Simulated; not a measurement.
**ZrTiN2: changing the pressure**

The cell as given:

```xyz
4
Lattice="1.5739 0.9087 5.1182 -1.5739 0.9087 5.1182 0.0000 -1.8174 5.1182" Properties=species:S:1:pos:R:3 pbc="T T T"
Zr    0.0000    0.0000    7.6772
Ti    0.0000    0.0000    0.0000
N     0.0000    0.0000    3.9357
N     0.0000    0.0000   11.4187
```

The cell comes from a database or a generator and needn't be the stable form of this composition.

Kept alike: task relaxation of cell and atoms; functional PBEsol; k mesh 10 × 10 × 10; occupations fermi-dirac, width 0.05 eV; no spin polarisation. Program: an electronic-structure code, all-electron LAPW, scalar-relativistic. The mesh is that of the run's cell of 4 atoms. No spin-orbit coupling.

| pressure, P (GPa) | volume (Å³/atom) |
| --- | --- |
| 0 | 10.551 |
| 5 | 10.369 |
| 10 | 10.201 |
| 20 | 9.904 |
| 30 | 9.645 |

The relaxations keep at least the cell's symmetry (R-3m). The runs follow the start's structure, whether or not it is the stable one at these pressures. P is the pressure aimed at, which the runs meet within some hundredths to tenths of a GPa.

The volume falls from 10.551 to 9.645 Å³/atom between 0 and 30 GPa. The volume falls ever more slowly, since the solid stiffens under load. At the pressures aimed at, which the runs meet within some tenths of a GPa, the step from 0 to 5 GPa gives a mean bulk modulus near 287 GPa, the last step 377 GPa.

Run times: 5 timed runs behind this (PBEsol cell relaxation; inputs of 4 atoms) needed 2.1 to 2.4 min of wall time each (median 2.3 min), on 2 threads of Arm Neoverse V1. Launch command: `dft run input.yaml --threads 2 --pin off --max-ram 8192MiB --backend cpu --events-out ev --progress --plain --runs-dir out`. The hosts were shared, so the times are rough. The program was a development build.
